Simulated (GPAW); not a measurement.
SrHI:

```
I Sr H
1.0
     4.37100    0.00000    0.00000
     0.00000    4.37100    0.00000
     0.00000    0.00000    8.45000
I Sr H
2 2 2
Direct
  0.50000 0.00000 0.30000
  0.00000 0.50000 0.70000
  0.50000 0.00000 0.80000
  0.00000 0.50000 0.20000
  0.50000 0.50000 0.00000
  0.00000 0.00000 0.00000
```

Base run:

| Item | Value |
| --- | --- |
| Program | GPAW 26.7.0 |
| Functional | PBE |
| Potentials or basis | GPAW PAW data sets (gpaw-data 1.2.1) |
| Cutoff | 600 eV |
| Basis | pw |
| k mesh | 6 × 6 × 3 |
| Occupations | fermi-dirac, width 0.05 eV |
| Spin | no spin polarisation |

Its results: band gap on the k mesh 2.33 eV, indirect (least direct gap 2.45 eV); pressure 1.4 GPa; largest force 1.769 eV/Å.

Question: The run is repeated on the same cell with these changes: functional from PBE to r2SCAN; k mesh from 6 × 6 × 3 to 5 × 5 × 3. What comes out?

Answer: Band gap on the k mesh 2.71 eV, indirect (least direct gap 2.80 eV); pressure 1.2 GPa; largest force 1.846 eV/Å.

Several settings changed at once, so the effect can't be laid on one alone.

Caveats: spin-orbit coupling is left out, which moves the levels of the heavy elements; an odd mesh through Γ misses points on the zone boundary, where band edges often lie (some runs); forces of over 1 eV/Å show positions far from the minimum, so gaps and moduli don't describe the material at rest (some runs); the PAW data sets were made with another functional, which shifts forces and pressure a little (some runs).

Wall times with 6 atoms in the input: PBE single point, 48 s; r2SCAN band structure, 7.3 min. They ran on one thread of Arm Neoverse V2. This isn't a like-for-like benchmark. The hosts were shared, so the times are rough.
